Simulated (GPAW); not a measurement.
The system is V.

```
V
1.0
    -1.51435    1.51435    1.51435
     1.51435   -1.51435    1.51435
     1.51435    1.51435   -1.51435
V
1
Direct
  0.00000 0.00000 0.00000
```

| Property | Result |
| --- | --- |
| Program | GPAW 26.7.0 |
| Task | relaxation of cell and atoms |
| Functional | PBEsol |
| Potentials or basis | PAW data sets generated in the run's folder for this functional |
| Cutoff | 600 eV |
| Basis | pw |
| k mesh | 12 × 12 × 12 |
| Occupations | fermi-dirac, width 0.05 eV |
| Spin | collinear spin, ferromagnetic start |
| Starting moments | [2.0] μB |

At the start: pressure -10.7 GPa; volume 13.89 Å³/atom.

Problem. Where does the relaxation end?

Solution. Over 3 steps the energy falls by 29.5 meV/atom and the volume is 13.04 Å³/atom (-6.2 %); space group Im-3m (No. 229, to 0.05 Å); moment 0.00 μB per cell.

The path:
| step | energy change (eV) | largest force (eV/Å) | pressure (GPa) | volume (Å³) |
| --- | --- | --- | --- | --- |
| 1 | 0.0000 | 0.0000 | -10.72 | 13.89 |
| 2 | -0.0255 | 0.0000 | -4.16 | 13.35 |
| 3 | -0.0295 | 0.0000 | 0.21 | 13.04 |

Final structure:
```yaml
crystal:
  lattice:
    - [-1.48260, 1.48260, 1.48260]
    - [1.48260, -1.48260, 1.48260]
    - [1.48260, 1.48260, -1.48260]
  atoms:
    - { symbol: V, position: [0.00000, 0.00000, 0.00000] }
```

Caveat: each step starts from the last one's moments, so a moment once lost doesn't come back; the real-space grid changes only in steps as the cell moves.

Time and hardware: the PBEsol cell relaxation behind this took 52 s on one thread of Arm Neoverse V2. The host was shared, so the time is rough.
